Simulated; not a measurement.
# Al2O3 (R-3c): Lu in place of Al

What happens around Lu in place of Al in Al2O3 (R-3c)? The defect sits in a supercell of 40 host atoms, whose cell is held.

Program: an electronic-structure code. Level of theory: DFT PBEsol, scalar-relativistic, plane waves, PAW. These are calculated values, not measurements.

2 further runs of the same task are left out: 2 set aside as unsound or not needed.

### Step 1. Starting point

The cell holds 40 atoms (Al15LuO24): a = 7.015 Å, b = 7.015 Å, c = 7.015 Å, α = 85.77°, β = 85.77°, γ = 85.77°.

The coordinates of this cell stand in the input of its own run.

The host was relaxed before at PBEsol: a = 4.774 Å, b = 4.774 Å, c = 13.015 Å, α = 90.00°, β = 90.00°, γ = 120.00° (conventional cell), 8.562 Å³/atom.

Places, in fractions of the supercell: Lu in place of Al at (0.148, 0.148, 0.148). The start keeps the symmetry of the ideal site.

Earlier runs gave the host's free energy in this supercell, -21915.395 eV, its gap, 6.03 eV.

### Step 2. Charge 0, atoms relaxed

Contents of input.yaml:

```yaml
crystal:
  lattice:
    - [-4.7738611996, -2.7561900487, 4.3382850848]
    - [4.7738611996, -2.7561900487, 4.3382850848]
    - [0.0, 5.5123800973, 4.3382850848]
  atoms:
    - { symbol: Lu, position: [0.1479209713, 0.1479209713, 0.1479209713] }
    - { symbol: Al, position: [0.6479209713, 0.6479209713, 0.1479209713] }
    - { symbol: Al, position: [0.6479209713, 0.1479209713, 0.6479209713] }
    - { symbol: Al, position: [0.1479209713, 0.6479209713, 0.6479209713] }
    - { symbol: Al, position: [0.3520790287, 0.3520790287, 0.3520790287] }
    - { symbol: Al, position: [0.8520790287, 0.8520790287, 0.3520790287] }
    - { symbol: Al, position: [0.8520790287, 0.3520790287, 0.8520790287] }
    - { symbol: Al, position: [0.3520790287, 0.8520790287, 0.8520790287] }
    - { symbol: Al, position: [0.6479209713, 0.6479209713, 0.6479209713] }
    - { symbol: Al, position: [0.1479209713, 0.1479209713, 0.6479209713] }
    - { symbol: Al, position: [0.1479209713, 0.6479209713, 0.1479209713] }
    - { symbol: Al, position: [0.6479209713, 0.1479209713, 0.1479209713] }
    - { symbol: Al, position: [0.8520790287, 0.8520790287, 0.8520790287] }
    - { symbol: Al, position: [0.3520790287, 0.3520790287, 0.8520790287] }
    - { symbol: Al, position: [0.3520790287, 0.8520790287, 0.3520790287] }
    - { symbol: Al, position: [0.8520790287, 0.3520790287, 0.3520790287] }
    - { symbol: O, position: [0.4029299275, 0.5970700725, 0.75] }
    - { symbol: O, position: [0.9029299275, 0.0970700725, 0.75] }
    - { symbol: O, position: [0.9029299275, 0.5970700725, 0.25] }
    - { symbol: O, position: [0.4029299275, 0.0970700725, 0.25] }
    - { symbol: O, position: [0.4029299275, 0.25, 0.5970700725] }
    - { symbol: O, position: [0.9029299275, 0.75, 0.5970700725] }
    - { symbol: O, position: [0.9029299275, 0.25, 0.0970700725] }
    - { symbol: O, position: [0.4029299275, 0.75, 0.0970700725] }
    - { symbol: O, position: [0.5970700725, 0.75, 0.4029299275] }
    - { symbol: O, position: [0.0970700725, 0.25, 0.4029299275] }
    - { symbol: O, position: [0.0970700725, 0.75, 0.9029299275] }
    - { symbol: O, position: [0.5970700725, 0.25, 0.9029299275] }
    - { symbol: O, position: [0.75, 0.4029299275, 0.5970700725] }
    - { symbol: O, position: [0.25, 0.9029299275, 0.5970700725] }
    - { symbol: O, position: [0.25, 0.4029299275, 0.0970700725] }
    - { symbol: O, position: [0.75, 0.9029299275, 0.0970700725] }
    - { symbol: O, position: [0.25, 0.5970700725, 0.4029299275] }
    - { symbol: O, position: [0.75, 0.0970700725, 0.4029299275] }
    - { symbol: O, position: [0.75, 0.5970700725, 0.9029299275] }
    - { symbol: O, position: [0.25, 0.0970700725, 0.9029299275] }
    - { symbol: O, position: [0.5970700725, 0.4029299275, 0.25] }
    - { symbol: O, position: [0.0970700725, 0.9029299275, 0.25] }
    - { symbol: O, position: [0.0970700725, 0.4029299275, 0.75] }
    - { symbol: O, position: [0.5970700725, 0.9029299275, 0.75] }
  host:
    lattice:
      - [2.3869305998, 1.3780950243, 4.3382850848]
      - [-2.3869305998, 1.3780950243, 4.3382850848]
      - [0.0, -2.7561900487, 4.3382850848]
    atoms:
      - { symbol: Al, position: [0.1479209713, 0.1479209713, 0.1479209713] }
      - { symbol: Al, position: [0.3520790287, 0.3520790287, 0.3520790287] }
      - { symbol: Al, position: [0.6479209713, 0.6479209713, 0.6479209713] }
      - { symbol: Al, position: [0.8520790287, 0.8520790287, 0.8520790287] }
      - { symbol: O, position: [0.944140145, 0.555859855, 0.25] }
      - { symbol: O, position: [0.444140145, 0.75, 0.055859855] }
      - { symbol: O, position: [0.555859855, 0.25, 0.944140145] }
      - { symbol: O, position: [0.25, 0.944140145, 0.555859855] }
      - { symbol: O, position: [0.75, 0.055859855, 0.444140145] }
      - { symbol: O, position: [0.055859855, 0.444140145, 0.75] }
basis:
  ecutwfc: 420
  xc_grid: 2
kpoints:
  mp_grid: { grid: [2, 2, 2], shift: [0.5, 0.5, 0.5] }
hamiltonian:
  xc: pbesol
scf:
  occupations: { method: gaussian, width: 0.02 }
output:
  forces: true
  stress: false
  eigenvalues: true
  charged_corrections: { defect_position: [0.14792097, 0.14792097, 0.14792097] }
  write_density: true
  write_potential: true
  elf: true
  volumetric_format: npy
relax:
  adjacent_minimum: "off"
  f_tol: 0.03
  max_steps: 40
```

Command:

```
> dft run input.yaml --threads 8 --pin off --max-ram 16384MiB --backend cpu --events-out ev --progress --plain --runs-dir out
```

Standard output, shortened:

```text
Warning: RAYON_NUM_THREADS=8 ignored (pool sized by the plan → 8); use --threads N
[...]
Pseudopotentials: kind: paw
Pseudopotential: Lu, paw, valence charge 25, recommended cutoff 420 eV (normal), Lu.paw
Pseudopotential: Al, paw, valence charge 3, recommended cutoff 420 eV (normal), Al.paw
Pseudopotential: O, paw, valence charge 6, recommended cutoff 420 eV (normal), O.paw
Functional definition: PBEsol
[...]
Crystal: 40 atoms, lattice volume = 342.490 Å³
Basis set: ecut = 420 eV, 6681 PW (Γ), exchange–correlation on 96×96×96 points (8 copies of the dense FFT grid, shifted against one another)
Bands: 147, of which v1, the nominal top of the filled ones, is band 107 counted from 1 (106 counted from 0)
Symmetry: 3 space group operations
Space group: R3 (ITA 146), of the structure as read, at distance tolerance 7.0e-5 Å
k-points: 2 of 8 (time reversal used)
[...]
SCF iter   1: F=—  HF=-35998.240913 eV  |F-HF|=—  |Δ(HF+E_count)|=         —  Δρ=1.62e-2  dr2=6.93e-1  ethr=1.77e-3  ⟨swp⟩=7.0  Hψ=1400  notcnv=0  defer=25
[...]
relax step   1: F+E_penalty+E_count = -35998.03040523 eV  Δ(F+E_penalty+E_count) = +0.000e0 eV  max|allowed force component| = 6.903e0 eV/Å  Δτ_max = 0.0000 Å  (7 SCF iters, dr2 threshold 2.25e-5 eV, accepted)
[...]
relax step   3: F+E_penalty+E_count = -36001.56385646 eV  Δ(F+E_penalty+E_count) = -3.603e-1 eV  max|allowed force component| = 5.093e-1 eV/Å  Δτ_max = 0.0884 Å  (7 SCF iters, dr2 threshold 1.00e-4 eV, accepted)
[...]
relax step   4: F+E_penalty+E_count = -36001.62871203 eV  Δ(F+E_penalty+E_count) = -6.486e-2 eV  max|allowed force component| = 1.780e-1 eV/Å  Δτ_max = 0.0894 Å  (7 SCF iters, dr2 threshold 1.62e-5 eV, accepted)
[...]
SCF iter   5: F=—  HF=-36001.639006 eV  |F-HF|=—  |Δ(HF+E_count)|=   8.12e-6  Δρ=3.33e-5  dr2=4.17e-6  ethr=1.58e-9  ⟨swp⟩=21.0  Hψ=3351  notcnv=0
```

(Part 1 of 2 ends here.)

Cost: 4 of the runs behind this (inputs of 10 to 40 atoms) took 1.6 to 18 s of wall time each, on 8 threads of Arm Neoverse V2. For example: PBEsol single point (40 atoms), 1.6 s; PBEsol cell relaxation (10 atoms), 6.6 s; PBEsol relaxation (40 atoms), 18 s. Each time covers all that its run computed. The machines were shared, and the program was a development build.
